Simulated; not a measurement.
# BaAu2 (P1): convergence with k mesh

Aim: find how far k mesh must go before the results for BaAu2 settle, at r2SCAN. This setting moves, with any that are tied to it; all else stays.

Program: an electronic-structure code. These are calculated values, not measurements. Logs are shortened: lines on timing, memory, paths and dates and some standing lists are left out, and cuts for length are marked.

## (1) The cell of the first run

The typed cell holds 3 atoms: a = 4.804 Å, b = 4.804 Å, c = 4.119 Å, α = 90.00°, β = 90.00°, γ = 120.00°.

The cell isn't the ideal one: atoms moved at random, drawn with an rms of 0.05 Å.

## (2) With k mesh 2 × 2 × 2

input.yaml reads:

```yaml
crystal:
  lattice:
    - [4.804, 0.0, 0.0]
    - [-2.402, 4.1603860398, 0.0]
    - [0.0, 0.0, 4.119]
  atoms:
    - { symbol: Au, position: [0.65562, 0.324378, 0.499553] }
    - { symbol: Au, position: [0.343647, 0.680162, 0.494073] }
    - { symbol: Ba, position: [-0.006509, 0.003175, -0.007312] }
hamiltonian:
  xc: r2scan
  pseudopotentials: { kind: paw }
kpoints:
  mp_grid: { grid: [2, 2, 2] }
scf:
  occupations: { method: methfessel_paxton, width: 0.05 }
output:
  forces: true
  stress: true
  eigenvalues: true
```

Potentials or basis: built-in PAW.

Command:

```sh
> dft run input.yaml --threads 2 --pin off --max-ram 5632MiB --backend cpu --events-out ev --progress --plain --runs-dir out
```

What it wrote:

```text
Warning: RAYON_NUM_THREADS=2 ignored (pool sized by the plan → 2); use --threads N
Engine: dft, x86_64-unknown-linux-gnu
Pseudopotentials: kind: paw
Pseudopotential: Au, paw, valence charge 19, recommended cutoff 500 eV (meta_gga), Au.paw
Pseudopotential: Ba, paw, valence charge 10, recommended cutoff 500 eV (meta_gga), Ba.paw
Functional definition: r2SCAN
  parameter k0 = 0.174
  parameter k1 = 0.065
  parameter a1 = 4.9479
  exchange = r2scan_x(k0 = k0, k1 = k1, a1 = a1)
  correlation = r2scan_c
Crystal: 3 atoms, lattice volume = 82.324 Å³
Basis set: ecut = 500 eV, 2097 PW (Γ), exchange–correlation on 144×144×128 points (64 copies of the dense FFT grid, shifted against one another)
Bands: 29, of which v1, the nominal top of the filled ones, is band 24 counted from 1 (23 counted from 0)
Symmetry: 1 space group operations
Space group: P1 (ITA 1), of the structure as read, at distance tolerance 4.4e-5 Å
k-points: 8
Non-local potential: Au, projectors of the file, l = 0: 3, l = 1: 2, l = 2: 2, l = 3: 1
Non-local potential: Ba, projectors of the file, l = 0: 3, l = 1: 2, l = 2: 2, l = 3: 2
PAW form: soft (Blöchl's): semilocal exchange-correlation on the pseudo side does not see the compensation charge
PAW frozen core: Au, regenerated for the run's functional (the file was generated under x = pbe(κ = 0.804, μ = 0.2195149727645171), c = pbe(β = 0.06672455060314922))
PAW frozen core: Ba, regenerated for the run's functional (the file was generated under x = pbe(κ = 0.804, μ = 0.2195149727645171), c = pbe(β = 0.06672455060314922))
PAW one-centre angular grid: Au, 590 points (default); XC on 160 Gauss nodes
PAW one-centre angular grid: Ba, 302 points (default); XC on 160 Gauss nodes
Initial density: superposition of atomic densities (neutral atoms: chi_scale 0, normalization atom), corrected by the library's trained network
Initial wavefunctions: pseudopotential atomic-orbital guess
Functional: x = r2scan, c = r2scan; τ floored in thin density (d = 2e-4 eV/Å³)
SCF iter   1: F=—  HF=-32294.150103 eV  |F-HF|=—  |Δ(HF+E_count)|=         —  Δρ=1.10e-2  dr2=1.80e-1  dr2_τ=3.60e-2  ethr=1.77e-3  ⟨swp⟩=6.8  Hψ=1074  notcnv=0
preconditioner: auto → Kerker (q_TF=auto, 2.494 Å⁻¹)  [metal: Δε(μ)=0.030 eV  Ē_g=9.424 eV  σ=0.050 eV  W_gap=0.48  n_scr=20 (ndim 8)  ℏωp=22.4 eV  f_vac=0.000  D(μ)=10.19/eV (n_scr^D=138)]
SCF iter   2: F=—  HF=-32294.182294 eV  |F-HF|=—  |Δ(HF+E_count)|=   3.22e-2  S|Δr|=    0.00e0  Δρ=4.85e-3  dr2=4.57e-2  dr2_τ=2.68e-3  ethr=3.75e-4  ⟨swp⟩=3.1  Hψ=415  notcnv=0  defer=5
preconditioner: auto → Resta (q_TF=auto, 2.494 Å⁻¹)  ε∞=6.8  [insulator: Δε(μ)=0.035 eV  Ē_g=9.334 eV  σ=0.050 eV  W_gap=0.55  n_scr=20 (ndim 8)  ℏωp=22.4 eV  f_vac=0.000  D(μ)=9.67/eV (n_scr^D=138)  ε∞_Penn≈6.8]
SCF iter   3: F=—  HF=-32294.174149 eV  |F-HF|=—  |Δ(HF+E_count)|=   8.14e-3  S|Δr|=    0.00e0  Δρ=1.99e-3  dr2=6.89e-3  dr2_τ=2.76e-4  ethr=9.53e-5  ⟨swp⟩=2.9  Hψ=359  notcnv=0  defer=5
SCF iter   4: F=—  HF=-32294.173598 eV  |F-HF|=—  |Δ(HF+E_count)|=   5.50e-4  S|Δr|=    0.00e0  Δρ=6.04e-4  dr2=3.72e-4  dr2_τ=1.34e-5  ethr=1.44e-5  ⟨swp⟩=2.2  Hψ=393  notcnv=0  defer=5
SCF iter   5: F=—  HF=-32294.173719 eV  |F-HF|=—  |Δ(HF+E_count)|=   1.21e-4  S|Δr|=    0.00e0  Δρ=1.89e-4  dr2=3.12e-5  dr2_τ=1.98e-6  ethr=7.75e-7  ⟨swp⟩=2.0  Hψ=393  notcnv=0  defer=5
SCF iter   6: F=—  HF=-32294.173754 eV  |F-HF|=—  |Δ(HF+E_count)|=   3.48e-5  S|Δr|=    0.00e0  Δρ=5.85e-5  dr2=4.01e-6  dr2_τ=1.89e-7  ethr=6.51e-8  ⟨swp⟩=2.0  Hψ=349  notcnv=0  defer=5
SCF iter   7: F=—  HF=-32294.173757 eV  |F-HF|=—  |Δ(HF+E_count)|=   2.73e-6  S|Δr|=    0.00e0  Δρ=2.08e-5  dr2=3.96e-7  dr2_τ=2.38e-8  ethr=8.36e-9  ⟨swp⟩=2.0  Hψ=380  notcnv=0  defer=5
SCF iter   8: F=-32294.173757 eV  HF=-32294.173757 eV  |F-HF|=1.47e-8  |Δ(HF+E_count)|=   4.50e-7  S|Δr|=    0.00e0  Δρ=7.74e-6  dr2=8.31e-8  dr2_τ=5.68e-9  ethr=2.08e-10  ⟨swp⟩=9.4  Hψ=1340  notcnv=0
SCF 1 converged in 8 iterations: F = -32294.173757 eV  dr2 = 8.31e-8
SCF converged after 8 iterations
Stability not checked: this state was not tested for a lower state beside it, because cold or Methfessel-Paxton smearing, or corrected tetrahedra, fill the levels in a way that the test cannot read (fill_not_monotonic; see scf.lower_state_search)
Free energy (F): -32294.173757 eV
Harris-Foulkes:  -32294.173757 eV  (|F-HF|=1.47e-8)
Internal energy: -32294.172290 eV  (E = F + TS)
E sigma→0 (E₀):  -32294.173390 eV
Entropy (-TS):   -0.001467 eV (-0.489 meV/atom)
Fermi energy:    13.158847 eV
Step filling:    the computed levels leave a gap of 0.0525 eV = 1.1 smearing widths at the electron count; against every level under it full and every level over it empty, smearing changes F+E_penalty+E_count by +0.576 meV and its σ→0 estimate by +0.943 meV
--- Per-component energies (eV) ---
  E_band       = -749.465493
  E_kinetic    = 1383.940906
  E_local      = -5695.086322  (includes V_loc(G=0)·N_el)
  E_nonlocal   = 203.400642
  E_hartree    = 2430.040504
  E_xc         = -595.624817
  E_vxc        = -766.058629  (∫ρ·V_xc dr)
  E_paw        = -24713.253682  (= ΣΔE_a)
  E_vpaw       = -786.309120  (= ΣTr[D̂ρ^β])
  E_aug_tail   = 0.001453  (compensation charges beyond the density's cutoff)
  E_vtau       = 50.583443  (kinetic-family band-sum trace: ∫τ·v_τ [+ j·A + Jᵃ·Aᵃ] dr)
  E_ewald      = -5307.308743
  E_core_change = -0.282232  (= ΣΔE_core)
  E_smearing   = -0.001467  (= −TS)
  E_closure    = 0.000000  (closes the sum)
  Σ components = -32294.173757   (vs F -32294.173757, Δ=0.00e0)
--- Forces (eV/Å), atoms counted from 1 ---
  atom   1  Au     0.11478211     0.45413233    -0.06274404
  atom   2  Au    -0.22334602    -0.44863329     0.01489062
  atom   3  Ba     0.10856298    -0.00549917     0.04785303
  max |Σ_I F_I| component: 9.29e-7 eV/Å
--- Stress (GPa, compression-positive) ---
        1.143466      -0.390634       0.019022
       -0.390634      -0.096366       0.024574
        0.019022       0.024574       6.357740
  P = ⅓ Tr σ = 2.4683 GPa (24.683 kbar)
--- Band table (eV; the first three rows and the last of 8) ---
  k-point 0: bands = ["-94.6294", "-94.6160", "-45.5844", "-45.5005", "-45.4942", "-45.4661", "-45.4052", "-45.3987", "-15.9720", "-0.8249", "-0.8073", "-0.5536", "5.9034", "7.7235", "8.0477", "8.2818", "8.3190", "8.3667", "8.6685", "8.7575", "8.9968", "9.2022", "9.4836", "14.0277", "14.1940", "15.0942", "16.0605", "16.8884", "18.2522"]
  k-point 1: bands = ["-94.6294", "-94.6160", "-45.5843", "-45.5004", "-45.4951", "-45.4669", "-45.4052", "-45.3987", "-15.9277", "-1.2355", "-0.7535", "-0.7385", "6.9404", "7.6811", "7.9498", "8.2518", "8.3448", "8.3525", "8.4273", "9.3811", "9.4113", "9.6170", "9.6222", "11.2936", "16.6042", "16.8499", "16.9772", "17.0329", "17.0687"]
  k-point 2: bands = ["-94.6234", "-94.6220", "-45.5476", "-45.5177", "-45.4812", "-45.4792", "-45.4366", "-45.3874", "-15.9569", "-1.1033", "-0.8449", "-0.5558", "6.9841", "7.4826", "7.8001", "7.9851", "8.3522", "8.3972", "8.6391", "9.1105", "9.4464", "9.5806", "10.1166", "11.1139", "14.9275", "15.2116", "15.8375", "17.5284", "17.7553"]
  k-point 7: bands = ["-94.6254", "-94.6199", "-45.5694", "-45.4954", "-45.4864", "-45.4756", "-45.4281", "-45.3963", "-15.9178", "-1.1066", "-0.9332", "-0.8227", "7.0665", "7.3061", "7.6573", "8.0345", "8.0731", "9.0386", "9.2712", "9.3427", "9.5066", "9.9673", "10.7262", "11.4342", "13.1900", "13.4950", "14.5601", "18.2215", "18.8853"]
```

Run time: 7.5 s. Hardware: 2 threads of AMD EPYC, shared host; peak memory 0.54 GiB.

Results:

```yaml
Free_energy: -32294.1738 eV
Pressure: 2.5 GPa
Largest_force: 0.501 eV/Å
Band_gap_on_the_k_mesh: none (metal or under the smearing width)
```

## (3) With k mesh 3 × 3 × 3

Changes to input.yaml since step 2:

```diff
@@ -13,3 +13,3 @@
 kpoints:
-  mp_grid: { grid: [2, 2, 2] }
+  mp_grid: { grid: [3, 3, 3] }
 scf:
```

Potentials or basis: built-in PAW.

Command:

```sh
> dft run input.yaml --threads 2 --pin off --max-ram 5632MiB --backend cpu --events-out ev --progress --plain --runs-dir out
```

Wall time 12 s (2 threads of AMD EPYC, shared host); peak memory 0.52 GiB.

What came out:

```yaml
Free_energy: -32294.0346 eV
Pressure: 1.9 GPa
Largest_force: 0.555 eV/Å
Band_gap_on_the_k_mesh: none (metal or under the smearing width)
```

## (4) With k mesh 4 × 4 × 4

Changes to input.yaml since step 3:

```diff
@@ -13,3 +13,3 @@
 kpoints:
-  mp_grid: { grid: [3, 3, 3] }
+  mp_grid: { grid: [4, 4, 4] }
 scf:
```

Command:

```sh
> dft run input.yaml --threads 2 --pin off --max-ram 5632MiB --backend cpu --events-out ev --progress --plain --runs-dir out
```

It took 23 s on 2 threads of AMD EPYC, shared host; peak memory 0.55 GiB.

Results:

- Free energy: -32293.8518 eV
- Pressure: 2.1 GPa
- Largest force: 0.484 eV/Å
- Band gap on the k mesh: none (metal or under the smearing width)

## (5) With k mesh 5 × 5 × 5

Changes to input.yaml since step 4:

```diff
@@ -13,3 +13,3 @@
 kpoints:
-  mp_grid: { grid: [4, 4, 4] }
+  mp_grid: { grid: [5, 5, 5] }
 scf:
```

Command:

```sh
> dft run input.yaml --threads 2 --pin off --max-ram 5632MiB --backend cpu --events-out ev --progress --plain --runs-dir out
```

It took 38 s on 2 threads of AMD EPYC, shared host; peak memory 0.57 GiB.

Results:

- Free energy: -32293.8642 eV
- Pressure: 2.1 GPa
- Largest force: 0.541 eV/Å
- Band gap on the k mesh: none (metal or under the smearing width)

## (6) With k mesh 6 × 6 × 6

Changes to input.yaml since step 5:

```diff
@@ -13,3 +13,3 @@
 kpoints:
-  mp_grid: { grid: [5, 5, 5] }
+  mp_grid: { grid: [6, 6, 6] }
 scf:
```

Potentials or basis: built-in PAW.

Command:

```sh
> dft run input.yaml --threads 2 --pin off --max-ram 5632MiB --backend cpu --events-out ev --progress --plain --runs-dir out
```

It took 61 s on 2 threads of AMD EPYC, shared host; peak memory 0.65 GiB.

The run converged. Its results:

```
Free energy            : -32293.8788 eV
Pressure               : 2.0 GPa
Largest force          : 0.537 eV/Å
Band gap on the k mesh : none (metal or under the smearing width)
```

## (7) With k mesh 7 × 7 × 7

Changes to input.yaml since step 6:

```diff
@@ -13,3 +13,3 @@
 kpoints:
-  mp_grid: { grid: [6, 6, 6] }
+  mp_grid: { grid: [7, 7, 7] }
 scf:
```

Command:

```sh
> dft run input.yaml --threads 2 --pin off --max-ram 5632MiB --backend cpu --events-out ev --progress --plain --runs-dir out
```

Wall time 93 s (2 threads of AMD EPYC, shared host); peak memory 0.78 GiB.

The run converged. Its results:

- Free energy: -32293.8849 eV
- Pressure: 2.2 GPa
- Largest force: 0.541 eV/Å
- Band gap on the k mesh: none (metal or under the smearing width)

## (8) With k mesh 9 × 9 × 9

Changes to input.yaml since step 7:

```diff
@@ -13,3 +13,3 @@
 kpoints:
-  mp_grid: { grid: [7, 7, 7] }
+  mp_grid: { grid: [9, 9, 9] }
 scf:
```

Command:

```sh
> dft run input.yaml --threads 2 --pin off --max-ram 5632MiB --backend cpu --events-out ev --progress --plain --runs-dir out
```

It took 3.1 min on 2 threads of AMD EPYC, shared host; peak memory 1.1 GiB.

The run converged. Its results:

| Item | Value |
| --- | --- |
| Free energy | -32293.8817 eV |
| Pressure | 2.1 GPa |
| Largest force | 0.527 eV/Å |
| Band gap on the k mesh | none (metal or under the smearing width) |

## (9) With k mesh 11 × 11 × 11

Changes to input.yaml since step 8:

```diff
@@ -13,3 +13,3 @@
 kpoints:
-  mp_grid: { grid: [9, 9, 9] }
+  mp_grid: { grid: [11, 11, 11] }
 scf:
```

Potentials or basis: built-in PAW.

Command:

```sh
> dft run input.yaml --threads 2 --pin off --max-ram 5632MiB --backend cpu --events-out ev --progress --plain --runs-dir out
```

It took 5.8 min on 2 threads of AMD EPYC, shared host; peak memory 1.7 GiB.

The run converged. Its results:

- Free energy: -32293.8795 eV
- Pressure: 2.1 GPa
- Largest force: 0.539 eV/Å
- Band gap on the k mesh: none (metal or under the smearing width)

## (10) Result

| k mesh | energy less the tightest run, at zero smearing (meV/atom) | pressure (GPa) | largest force (eV/Å) | SCF cycles | CPU time (s) | peak memory (GiB) |
| --- | --- | --- | --- | --- | --- | --- |
| 2 × 2 × 2 | -97.97 | 2.47 | 0.501 | 8 | 14 | 0.54 |
| 3 × 3 × 3 | -51.63 | 1.86 | 0.555 | 7 | 23 | 0.52 |
| 4 × 4 × 4 | 9.23 | 2.15 | 0.484 | 8 | 46 | 0.55 |
| 5 × 5 × 5 | 5.10 | 2.13 | 0.541 | 8 | 75 | 0.57 |
| 6 × 6 × 6 | 0.26 | 2.00 | 0.537 | 8 | 120 | 0.65 |
| 7 × 7 × 7 | -1.78 | 2.17 | 0.541 | 8 | 180 | 0.78 |
| 9 × 9 × 9 | -0.74 | 2.08 | 0.527 | 8 | 370 | 1.1 |
| 11 × 11 × 11 | 0.00 | 2.08 | 0.539 | 8 | 690 | 1.7 |

Against the tightest run, the energy stays within 1 meV/atom from 9 × 9 × 9 on; the pressure stays within 0.1 GPa from 4 × 4 × 4 on. Not settled before the last step: the largest force (to 0.005 eV/Å). Meshes of other sizes hit other points, so gaps and Fermi surfaces needn't settle smoothly. The tightest run that finished is the yardstick and may itself not be fully converged.

Caveats: the PAW data sets come from PBE, with cores solved anew for the run's functional, which leaves a small shift of forces and pressure.
